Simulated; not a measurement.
# V2O3: a series of runs, part 2 of 3

A sequence of runs on V2O3, in the order made. Open shells can settle in several states, so each run is read by itself.

DFT, PBE, plane-wave PAW, default files, scalar-relativistic, frozen cores. The steps go on from the part before.

## (3) Volume scaled by 1.02, ions relaxed

The input, input.yaml:

```yaml
crystal:
  lattice:
    - [2.487271456, 1.4360268446, 4.6943150563]
    - [-2.487271456, 1.4360268446, 4.6943150563]
    - [0.0, -2.8720536893, 4.6943150563]
  atoms:
    - { symbol: V, position: [0.3414049231, 0.3414049231, 0.3414049231], spin: 2.0 }
    - { symbol: V, position: [0.1585950769, 0.1585950769, 0.1585950769], spin: 2.0 }
    - { symbol: V, position: [0.6585950769, 0.6585950769, 0.6585950769], spin: 2.0 }
    - { symbol: V, position: [0.8414049231, 0.8414049231, 0.8414049231], spin: 2.0 }
    - { symbol: O, position: [0.9269047916, 0.25, 0.5730952084] }
    - { symbol: O, position: [0.5730952084, 0.9269047916, 0.25] }
    - { symbol: O, position: [0.25, 0.5730952084, 0.9269047916] }
    - { symbol: O, position: [0.0730952084, 0.75, 0.4269047916] }
    - { symbol: O, position: [0.4269047916, 0.0730952084, 0.75] }
    - { symbol: O, position: [0.75, 0.4269047916, 0.0730952084] }
magnetization:
  spin_polarized: true
kpoints:
  mp_grid: { grid: [9, 9, 9] }
scf:
  occupations: { method: fermi_dirac, width: 0.05 }
hamiltonian:
  xc: pbe
  pseudopotentials: { kind: paw, frozen_core: stored }
output:
  forces: true
  stress: true
  populations: true
  efg: { quadrupole_moments_barn: { V: -0.052, O: -0.02558 } }
relax:
  f_tol: 0.02
  max_steps: 60
```

Run with:

```sh
dft run input.yaml --threads 4 --pin off --max-ram 8192MiB --backend cpu --events-out ev --progress --plain --runs-dir out
```

The program printed (excerpt; [...] marks lines left out):

```text
Warning: output.stress: scf.convergence.dr2_threshold = 1e-7 eV (the SCF's general default) is looser than the 1e-9 eV advised for a printed stress (1e-10 eV for each atom of the cell: 10). What an SCF threshold leaves in a stress goes as its square root, and in the free energy as the [...]
Warning: RAYON_NUM_THREADS=4 ignored (pool sized by the plan → 4); use --threads N
[...]
Pseudopotentials: kind: paw
Pseudopotential: V, paw, valence charge 13, recommended cutoff 420 eV (normal), V.paw
Pseudopotential: O, paw, valence charge 6, recommended cutoff 420 eV (normal), O.paw
Functional definition: PBE
[...]
Crystal: 10 atoms, lattice volume = 100.603 Å³
[...]
WARN: an SCF from antiferromagnetic starting moments (-2.00, -2.00, 2.00, 2.00, 0.00, 0.00, 0.00, 0.00, 0.00, 0.00 Bohr magnetons, atom by atom) was not made, by what the run has read of turns of its moments that order reads lower: the deck asks for what bars it, or types moments that do [...]
    - { symbol: O, position: [0.2499999999999999, 0.5719543390819866, 0.9280456609180132] }
    - { symbol: O, position: [0.07195433908198667, 0.75, 0.42804566091801316] }
    - { symbol: O, position: [0.4280456609180132, 0.07195433908198667, 0.75] }
    - { symbol: O, position: [0.7500000000000002, 0.4280456609180133, 0.07195433908198667] }
--- Löwdin populations: 10 sites ---
  site symbol       q [e]    m [muB]
     0      V     11.8361     1.1671
     1      V     11.8361     1.1671
     2      V     11.8361     1.1671
     3      V     11.8361     1.1671
     4      O      6.7226    -0.0165
     5      O      6.7226    -0.0165
     6      O      6.7226    -0.0165
     7      O      6.7226    -0.0165
     8      O      6.7226    -0.0165
     9      O      6.7226    -0.0165
  spilling = 0.003639 (of n_electrons = 88.000000)
```

Caution: the run may have ended on a state that is not the lowest.

Run time: 24 s. Hardware: 4 threads of Intel Xeon 6975P-C (Granite Rapids), shared host; peak memory 1.2 GiB.

## (4) Volume scaled by 1.04, ions relaxed

Changes to input.yaml since step 3:

```diff
@@ -2,5 +2,5 @@
   lattice:
-    - [2.487271456, 1.4360268446, 4.6943150563]
-    - [-2.487271456, 1.4360268446, 4.6943150563]
-    - [0.0, -2.8720536893, 4.6943150563]
+    - [2.5034230219, 1.4453519556, 4.7247984758]
+    - [-2.5034230219, 1.4453519556, 4.7247984758]
+    - [0.0, -2.8907039112, 4.7247984758]
   atoms:
@@ -30,2 +30,6 @@
   efg: { quadrupole_moments_barn: { V: -0.052, O: -0.02558 } }
+  write_density: true
+  write_potential: true
+  elf: true
+  volumetric_format: npy
 relax:
```

Run with:

```sh
dft run input.yaml --threads 4 --pin off --max-ram 8192MiB --backend cpu --events-out ev --progress --plain --runs-dir out
```

The program printed:

```text
Warning: output.stress: scf.convergence.dr2_threshold = 1e-7 eV (the SCF's general default) is looser than the 1e-9 eV advised for a printed stress (1e-10 eV for each atom of the cell: 10). What an SCF threshold leaves in a stress goes as its square root, and in the free energy as the threshold itself, and one threshold admits the most on a small cell: of the crystals measured, under no hybrid functional and no lock of the moments, on runs that ended without the residual-converged pass, on stresses that held no estimate of that error, the worst erred by over 100 MPa in a component at 1e-7 eV an atom and by under 5 at 1e-10. Every solve of this run answers to scf.convergence.dr2_threshold, and the tensor of one is reported: a single SCF on the reported geometry and on this run's grids (its basis.xc_grid and basis.ecutrho_ratio typed), with scf.convergence.dr2_threshold at 1e-9 eV or tighter, prints it and tightens no other solve. Else set scf.convergence.dr2_threshold to 1e-9 eV or tighter. The threshold is an SCF's pass mark: one that does not reach it within its budget of iterations ends unconverged, or closes short of it on a stop that the run arms, and scf.convergence.dr2_threshold's page says what that costs each kind of run
Warning: RAYON_NUM_THREADS=4 ignored (pool sized by the plan → 4); use --threads N
Engine: dft, x86_64-unknown-linux-gnu
Pseudopotentials: kind: paw
Pseudopotential: V, paw, valence charge 13, recommended cutoff 420 eV (normal), V.paw
Pseudopotential: O, paw, valence charge 6, recommended cutoff 420 eV (normal), O.paw
Functional definition: PBE
  parameter kappa = 0.804
  parameter beta = 0.06672455060314922
  exchange = pbe_x(kappa = kappa, mu = beta*pi^2/3)
  correlation = pbe_c(beta = beta)
Crystal: 10 atoms, lattice volume = 102.575 Å³
Basis set: ecut = 420 eV, 2043 PW (Γ), exchange–correlation on 80×80×80 points (8 copies of the dense FFT grid, shifted against one another)
Bands: 58, of which v1, the nominal top of the filled ones, is band 44 counted from 1 (43 counted from 0)
Symmetry: 12 space group operations
Space group: R-3c (ITA 167), of the structure as read, at distance tolerance 4.7e-5 Å
Magnetic group: BNS 167.103 (UNI 1333), of the structure as read, at distance tolerance 4.7e-5 Å
k-points: 85 of 729
Non-local potential: V, projectors of the file, l = 0: 3, l = 1: 2, l = 2: 3, l = 3: 1
Non-local potential: O, projectors of the file, l = 0: 2, l = 1: 2, l = 2: 1
PAW form: soft (Blöchl's): semilocal exchange-correlation on the pseudo side does not see the compensation charge
PAW one-centre angular grid: V, 590 points (default); XC on 64 Gauss nodes
PAW one-centre angular grid: O, 110 points (default); XC on 64 Gauss nodes
Initial density: superposition of atomic densities (chi_scale 0.1, normalization cell, long waves kept (reshape's long-wave potential 0.00 eV rms))
Starting moments: Σ|m| = 8 μB on 4 of 10 sites
Initial wavefunctions: pseudopotential atomic-orbital guess
Functional: x = pbe(κ = 0.804, μ = 0.2195149727645171), c = pbe(β = 0.06672455060314922)
SCF iter   1: F=—  HF=-15060.399816 eV  |F-HF|=—  |Δ(HF+E_count)|=         —  Δρ=4.21e-2 (↑4.21e-2 ↓3.48e-2)  dr2=4.25e0  dr2_m=3.50e-1  M=6.864 μB ∫|m|=7.384 μB  β_m=0.30  ethr=3.10e-3  ⟨swp⟩=6.3  Hψ=33603  notcnv=0  defer=4
Mixer restart at iter 1: flushing history
preconditioner: auto → Kerker (q_TF=auto, 2.659 Å⁻¹)  [metal: Δε(μ)=0.001 eV  Ē_g=9.600 eV  σ=0.050 eV  W_gap=0.00  n_scr=32 (ndim 8)  ℏωp=27.4 eV  f_vac=0.000  D(μ)=12.20/eV (n_scr^D=174)]
spin=Collinear: Kerker preconditioning applied to the charge; magnetization (m = ρ↑ − ρ↓) channel mixes plain (no charge-response kernel on spin).
SCF iter   2: F=—  HF=-15061.297518 eV  |F-HF|=—  |Δ(HF+E_count)|=   8.98e-1  Δρ=2.80e-2 (↑2.80e-2 ↓2.63e-2)  dr2=2.33e0  dr2_m=2.01e-1  M=6.755 μB ∫|m|=7.234 μB  β_m=0.64  ethr=3.10e-3  ⟨swp⟩=2.0  Hψ=12840  notcnv=0  defer=615
SCF iter   3: F=—  HF=-15061.767345 eV  |F-HF|=—  |Δ(HF+E_count)|=   4.70e-1  Δρ=1.06e-2 (↑7.21e-3 ↓1.06e-2)  dr2=3.73e-1  dr2_m=3.23e-2  M=6.341 μB ∫|m|=6.737 μB  β_m=0.78  ethr=2.64e-3  ⟨swp⟩=2.1  Hψ=15067  notcnv=0  defer=615
SCF iter   4: F=—  HF=-15061.732926 eV  |F-HF|=—  |Δ(HF+E_count)|=   3.44e-2  Δρ=1.05e-2 (↑1.05e-2 ↓5.12e-3)  dr2=1.19e-1  dr2_m=3.26e-2  M=5.872 μB ∫|m|=6.217 μB  β_m=0.89  ethr=4.23e-4  ⟨swp⟩=2.5  Hψ=17284  notcnv=0  defer=638
SCF iter   5: F=—  HF=-15061.891010 eV  |F-HF|=—  |Δ(HF+E_count)|=         —  Δρ=1.32e-2 (↑1.32e-2 ↓1.16e-2)  dr2=1.92e-2  dr2_m=1.38e-1  M=4.876 μB ∫|m|=5.175 μB  β_m=0.89  ethr=1.35e-4  ⟨swp⟩=2.1  Hψ=16540  notcnv=0  defer=634
Mixer restart at iter 5: flushing history
SCF iter   6: F=—  HF=-15061.879342 eV  |F-HF|=—  |Δ(HF+E_count)|=   1.17e-2  Δρ=4.14e-3 (↑3.20e-3 ↓4.14e-3)  dr2=2.89e-3  dr2_m=1.17e-2  M=4.739 μB ∫|m|=5.007 μB  β_m=0.95  ethr=2.19e-5  ⟨swp⟩=2.1  Hψ=19592  notcnv=0  defer=584
SCF iter   7: F=—  HF=-15061.881339 eV  |F-HF|=—  |Δ(HF+E_count)|=   2.00e-3  Δρ=1.22e-3 (↑1.22e-3 ↓6.35e-4)  dr2=1.05e-3  dr2_m=5.30e-4  M=4.659 μB ∫|m|=4.906 μB  β_m=0.86  ethr=3.29e-6  ⟨swp⟩=2.0  Hψ=19341  notcnv=0  defer=586
SCF iter   8: F=—  HF=-15061.880917 eV  |F-HF|=—  |Δ(HF+E_count)|=   4.22e-4  Δρ=2.63e-4 (↑2.63e-4 ↓2.05e-4)  dr2=2.26e-4  dr2_m=1.78e-5  M=4.656 μB ∫|m|=4.902 μB  β_m=0.93  ethr=1.20e-6  ⟨swp⟩=2.0  Hψ=19460  notcnv=0  defer=592
SCF iter   9: F=—  HF=-15061.880981 eV  |F-HF|=—  |Δ(HF+E_count)|=   6.37e-5  Δρ=2.07e-4 (↑2.07e-4 ↓1.59e-4)  dr2=1.24e-4  dr2_m=1.51e-6  M=4.654 μB ∫|m|=4.898 μB  β_m=0.84  ethr=2.57e-7  ⟨swp⟩=2.1  Hψ=14815  notcnv=0  defer=580
SCF iter  10: F=—  HF=-15061.881000 eV  |F-HF|=—  |Δ(HF+E_count)|=   1.91e-5  Δρ=4.94e-5 (↑4.94e-5 ↓4.31e-5)  dr2=1.11e-5  dr2_m=4.39e-7  M=4.653 μB ∫|m|=4.897 μB  β_m=0.92  ethr=1.41e-7  ⟨swp⟩=2.0  Hψ=14301  notcnv=0  defer=577
SCF iter  11: F=-15061.881008 eV  HF=-15061.881008 eV  |F-HF|=1.20e-7  |Δ(HF+E_count)|=   7.34e-6  Δρ=2.67e-5 (↑2.67e-5 ↓1.33e-5)  dr2=2.07e-6  dr2_m=1.11e-7  M=4.653 μB ∫|m|=4.897 μB  ethr=1.14e-8  ⟨swp⟩=6.8  Hψ=61368  notcnv=0
SCF 1 converged in 11 iterations: F = -15061.881008 eV  dr2 = 2.07e-6
relax step   1: F+E_penalty+E_count = -15061.88100757 eV  Δ(F+E_penalty+E_count) = +0.000e0 eV  max|allowed force component| = 1.431e-1 eV/Å  Δτ_max = 0.0000 Å  (11 SCF iters, dr2 threshold 1.00e-5 eV, accepted)
[... 12 lines left out ...]
relax step   2: F+E_penalty+E_count = -15061.88581670 eV  Δ(F+E_penalty+E_count) = -4.809e-3 eV  max|allowed force component| = 5.269e-2 eV/Å  Δτ_max = 0.0084 Å  (5 SCF iters, dr2 threshold 1.28e-6 eV, accepted)
[... 8 lines left out ...]
relax step   3: F+E_penalty+E_count = -15061.88640112 eV  Δ(F+E_penalty+E_count) = -5.844e-4 eV  max|allowed force component| = 3.361e-2 eV/Å  Δτ_max = 0.0032 Å  (5 SCF iters, accepted)
[... 9 lines left out ...]
relax step   4: F+E_penalty+E_count = -15061.88662659 eV  Δ(F+E_penalty+E_count) = -2.255e-4 eV  max|allowed force component| = 1.128e-3 eV/Å  Δτ_max = 0.0027 Å  (6 SCF iters, accepted)
NSCF: frozen V_eff on 85 k-points
the band table was solved once a step of the walk had ended and its energy, with any forces and stress, was formed, with the checks that follow a solve (41783 applications of the Hamiltonian). They found nothing against the state; the energy, forces and stress were not computed again (output.eigenvalues in the input reference)
WARN: an SCF from antiferromagnetic starting moments (-2.00, -2.00, 2.00, 2.00, 0.00, 0.00, 0.00, 0.00, 0.00, 0.00 Bohr magnetons, atom by atom) was not made, by what the run has read of turns of its moments that order reads lower: the deck asks for what bars it, or types moments that do (magnetization.spin_polarized, in the input reference, names some of the keys), or the run goes by scf.lower_state_search: light, the default, which as a rule tries one only behind a close that has lost an order of both signs, or on which an open d or half-filled 4f shell of a PAW file has lost a moment that was set nearer to Hund's than to what is left; or, under a Hubbard U, one that names an f shell that the input leaves bare beside given moments, or a larger moment for a shell of low spin that is given one. standard, with a start from the atoms, tries one behind each close (in a relaxation, ahead of its steps or at their end). To set out from that order, type those moments (crystal.atoms[].spin; where shells were raised to Hund's moment, beside crystal.symmetry.detect: false) under scf.lower_state_search: light. The bands of the close that named these starting moments, or of the one ahead of a search that led to it (under cold or Methfessel-Paxton smearing those of the Gaussian ahead of it) read a cost of -79.95 meV for the turn to them, carried on from a small turn (-79.95 by the pairs of d shells alone)
SCF converged after 6 iterations
Magnetization: 4.6983 μB (46.3492 up, 41.6508 down)
Absolute magnetization: 4.9421 μB (∫|ρ↑−ρ↓|, with the PAW one-centre terms)
Spin contamination: 0.1129 ħ² per cell (⟨S²⟩ above its minimum at these occupations)
Per-site moments (μB) at R_I (Å): [(0.9139890514306045, 0.8277197132411306), (0.913989051430605, 0.827719713241131), (0.9139890514306046, 0.827719713241131), (0.9139890514306044, 0.8277197132411308), (-0.011689800400323816, 0.8277197132411308), (-0.011689800400323884, 0.827719713241131), (-0.011689800400323719, 0.8277197132411308), (-0.011689800400323615, 0.827719713241131), (-0.011689800400323531, 0.8277197132411308), (-0.01168980040032387, 0.8277197132411306)]
Free energy (F): -15061.886627 eV
Harris-Foulkes:  -15061.886627 eV  (|F-HF|=1.57e-8)
Internal energy: -15061.850563 eV  (E = F + TS)
E sigma→0 (E₀):  -15061.868595 eV
Entropy (-TS):   -0.036064 eV (-3.606 meV/atom)
Fermi energy:    12.548053 eV
--- Per-component energies (eV) ---
  E_band       = -785.730681
  E_kinetic    = 2385.376488
  E_local      = -6261.842867  (includes V_loc(G=0)·N_el)
  E_nonlocal   = 103.165367
  E_hartree    = 2603.959810
  E_xc         = -960.711211
  E_vxc        = -1221.464980  (∫ρ·V_xc dr)
  E_paw        = -5396.404308  (= ΣΔE_a)
  E_vpaw       = -998.907107  (= ΣTr[D̂ρ^β])
  E_aug_tail   = 0.015857  (compensation charges beyond the density's cutoff)
  E_ewald      = -7535.409698
  E_smearing   = -0.036064  (= −TS)
  E_closure    = 0.000000  (closes the sum)
  Σ components = -15061.886627   (vs F -15061.886627, Δ=0.00e0)
--- Forces (eV/Å), atoms counted from 1 ---
  atom   1  V      0.00000000    -0.00000000     0.00112830
  atom   2  V      0.00000000     0.00000000    -0.00112830
  atom   3  V     -0.00000000     0.00000000    -0.00112830
  atom   4  V     -0.00000000     0.00000000     0.00112830
  atom   5  O     -0.00018749    -0.00032475     0.00000000
  atom   6  O      0.00037499     0.00000000     0.00000000
  atom   7  O     -0.00018749     0.00032475    -0.00000000
  atom   8  O      0.00018749     0.00032475    -0.00000000
  atom   9  O     -0.00037499    -0.00000000     0.00000000
  atom  10  O      0.00018749    -0.00032475     0.00000000
  max |Σ_I F_I| component: 5.20e-18 eV/Å
--- Stress (GPa, compression-positive) ---
      -11.607779      -0.000000       0.000000
        0.000000     -11.607779      -0.000000
        0.000000      -0.000000      -6.550339
  P = ⅓ Tr σ = -9.9220 GPa (-99.220 kbar)
--- PAW observables at the nuclei: V_zz in 10²¹ V/m², potentials from the cell's mean, atoms counted from 1 ---
  atom   1  V  V_zz =    -0.963592   η = 0.0000   by run symmetry: allowed   C_q = +1.2116 MHz
            electrostatic potential = -2692.106183 V   contact ρ = 66000.797969 e/Å³   contact ρ_s (e/Å³): all electrons -0.824690, valence +1.062231
  atom   2  V  V_zz =    -0.963592   η = 0.0000   by run symmetry: allowed   C_q = +1.2116 MHz
            electrostatic potential = -2692.106183 V   contact ρ = 66000.797969 e/Å³   contact ρ_s (e/Å³): all electrons -0.824690, valence +1.062231
  atom   3  V  V_zz =    -0.963592   η = 0.0000   by run symmetry: allowed   C_q = +1.2116 MHz
            electrostatic potential = -2692.106183 V   contact ρ = 66000.797969 e/Å³   contact ρ_s (e/Å³): all electrons -0.824690, valence +1.062231
  atom   4  V  V_zz =    -0.963592   η = 0.0000   by run symmetry: allowed   C_q = +1.2116 MHz
            electrostatic potential = -2692.106183 V   contact ρ = 66000.797969 e/Å³   contact ρ_s (e/Å³): all electrons -0.824690, valence +1.062231
  atom   5  O  V_zz =    -4.112667   η = 0.0580   by run symmetry: allowed   C_q = +2.5438 MHz
            electrostatic potential = -625.464354 V   contact ρ = 2156.939657 e/Å³   contact ρ_s (e/Å³): all electrons -0.057299, valence -0.082497
  atom   6  O  V_zz =    -4.112667   η = 0.0580   by run symmetry: allowed   C_q = +2.5438 MHz
            electrostatic potential = -625.464354 V   contact ρ = 2156.939657 e/Å³   contact ρ_s (e/Å³): all electrons -0.057299, valence -0.082497
  atom   7  O  V_zz =    -4.112667   η = 0.0580   by run symmetry: allowed   C_q = +2.5438 MHz
            electrostatic potential = -625.464354 V   contact ρ = 2156.939657 e/Å³   contact ρ_s (e/Å³): all electrons -0.057299, valence -0.082497
  atom   8  O  V_zz =    -4.112667   η = 0.0580   by run symmetry: allowed   C_q = +2.5438 MHz
            electrostatic potential = -625.464354 V   contact ρ = 2156.939657 e/Å³   contact ρ_s (e/Å³): all electrons -0.057299, valence -0.082497
  atom   9  O  V_zz =    -4.112667   η = 0.0580   by run symmetry: allowed   C_q = +2.5438 MHz
            electrostatic potential = -625.464354 V   contact ρ = 2156.939657 e/Å³   contact ρ_s (e/Å³): all electrons -0.057299, valence -0.082497
  atom  10  O  V_zz =    -4.112667   η = 0.0580   by run symmetry: allowed   C_q = +2.5438 MHz
            electrostatic potential = -625.464354 V   contact ρ = 2156.939657 e/Å³   contact ρ_s (e/Å³): all electrons -0.057299, valence -0.082497
--- Band table (eV; the first three rows and the last of 170) ---
  k-point 0 ↑: bands = ["-53.1578", "-53.1174", "-53.1094", "-53.0751", "-27.1645", "-27.1645", "-27.1056", "-27.1056", "-27.0463", "-26.9706", "-26.9706", "-26.9616", "-26.9616", "-26.9501", "-26.6649", "-26.6397", "-7.9791", "-6.7544", "-6.7544", "-6.4898", "-6.4422", "-6.4422", "4.6923", "5.4459", "5.4459", "5.8622", "5.8622", "5.9259", "6.4950", "6.4950", "6.7024", "6.7024", "7.0748", "7.2933", "7.9515", "8.6564", "8.6564", "9.2824", "9.3378", "9.3378", "11.1992", "11.6272", "11.6272", "11.9515", "11.9515", "12.0322", "12.0322", "12.5337", "13.1035", "13.1035", "13.6385", "14.1196", "14.3542", "14.3542", "14.3629", "14.3629", "16.0833", "16.0833"]
[... 3 lines left out ...]
--- Relaxed structure (4 steps of the walk, 4 accepted, 0 SCFs on fresh bases) ---
  F+E_penalty+E_count = -15061.88662659 eV   max|allowed force component| = 1.128e-3 eV/Å
  atoms:
    - { symbol: V, position: [0.34166420611440146, 0.34166420611440146, 0.34166420611440146] }
    - { symbol: V, position: [0.1583357938855985, 0.1583357938855985, 0.1583357938855985] }
    - { symbol: V, position: [0.6583357938855985, 0.6583357938855985, 0.6583357938855985] }
    - { symbol: V, position: [0.8416642061144015, 0.8416642061144015, 0.8416642061144015] }
    - { symbol: O, position: [0.9294386631422976, 0.25, 0.5705613368577025] }
    - { symbol: O, position: [0.5705613368577025, 0.9294386631422975, 0.25000000000000006] }
    - { symbol: O, position: [0.25, 0.5705613368577025, 0.9294386631422976] }
    - { symbol: O, position: [0.07056133685770244, 0.75, 0.42943866314229756] }
    - { symbol: O, position: [0.42943866314229756, 0.0705613368577025, 0.75] }
    - { symbol: O, position: [0.75, 0.4294386631422975, 0.0705613368577025] }
--- Löwdin populations: 10 sites ---
  site symbol       q [e]    m [muB]
     0      V     11.8262     1.1962
     1      V     11.8262     1.1962
     2      V     11.8262     1.1962
     3      V     11.8262     1.1962
     4      O      6.7287    -0.0192
     5      O      6.7287    -0.0192
     6      O      6.7287    -0.0192
     7      O      6.7287    -0.0192
     8      O      6.7287    -0.0192
     9      O      6.7287    -0.0192
  spilling = 0.003669 (of n_electrons = 88.000000)
```

Caution: the run may have ended on a state that is not the lowest.

It took 32 s on 4 threads of Intel Xeon 6975P-C (Granite Rapids), shared host; peak memory 1.2 GiB.

Axes a, b and c in the maps are those of this run's conventional cell (a, b, c = 5.007, 5.007, 14.174 Å).

Density in a lattice plane of the grid's cell (edges 5.01 and 14.17 Å, at 0.000 of the third edge), which holds V and O.

Ten even steps from ' ' (0.02 e/Å³) to '@' (15.19 e/Å³):
```
    ....        
    ::--        
@@..          ::
::              
          ----  
::              
@@..          ::
    ::--        
    ....        
                
          ....  
          --::  
@@::          ..
::              
    ----        
::              
@@::          ..
          --::  
          ....  
                
```
Columns run along the first of these edges and rows up along the second, over one cell in 8 and 20 even steps from the bottom left corner. Atoms in the plane (fractional): V at (0.00, 0.34), V at (0.00, 0.16), V at (0.00, 0.66), V at (0.00, 0.84), O at (0.35, 0.58), O at (0.32, 0.25), O at (0.33, 0.92), O at (0.65, 0.42), O at (0.68, 0.75), O at (0.67, 0.08).

ELF in the same plane.

Ten even steps from '0' (0.01) to '9' (0.80):
```
03996000
42978001
86371017
83002982
31008675
83002982
86371017
42978001
03996000
00121210
00006993
41008792
87101736
82892003
35768001
82892003
87101736
41008792
00006993
00121210
```
Columns run along the first of these edges and rows up along the second, over one cell in 8 and 20 even steps from the bottom left corner. Atoms in the plane (fractional): V at (0.00, 0.34), V at (0.00, 0.16), V at (0.00, 0.66), V at (0.00, 0.84), O at (0.35, 0.58), O at (0.32, 0.25), O at (0.33, 0.92), O at (0.65, 0.42), O at (0.68, 0.75), O at (0.67, 0.08).

Both are smooth fields of the valence electrons: close to the nuclei they are not physical.

Spin density (up less down) in a lattice plane of the grid's cell (edges 5.01 and 14.17 Å, at 0.000 of the third edge), which holds V and O.

Ten even steps from '0' (-0.06 e/Å³) to '9' (1.33 e/Å³):
```
00000000
00000000
91000003
11000000
00000000
11000000
91000003
00000000
00000000
00000000
00000000
00000000
93000001
10000001
00000000
10000001
93000001
00000000
00000000
00000000
```
Columns run along the first of these edges and rows up along the second, over one cell in 8 and 20 even steps from the bottom left corner. Atoms in the plane (fractional): V at (0.00, 0.34), V at (0.00, 0.16), V at (0.00, 0.66), V at (0.00, 0.84), O at (0.35, 0.58), O at (0.32, 0.25), O at (0.33, 0.92), O at (0.65, 0.42), O at (0.68, 0.75), O at (0.67, 0.08).

Maxima of ELF outside the ion cores: 0.84 on the O–V line, 0.7 Å from O; 0.84 in the shell around O, 0.6 Å from O.

[end of part 2 of 3]
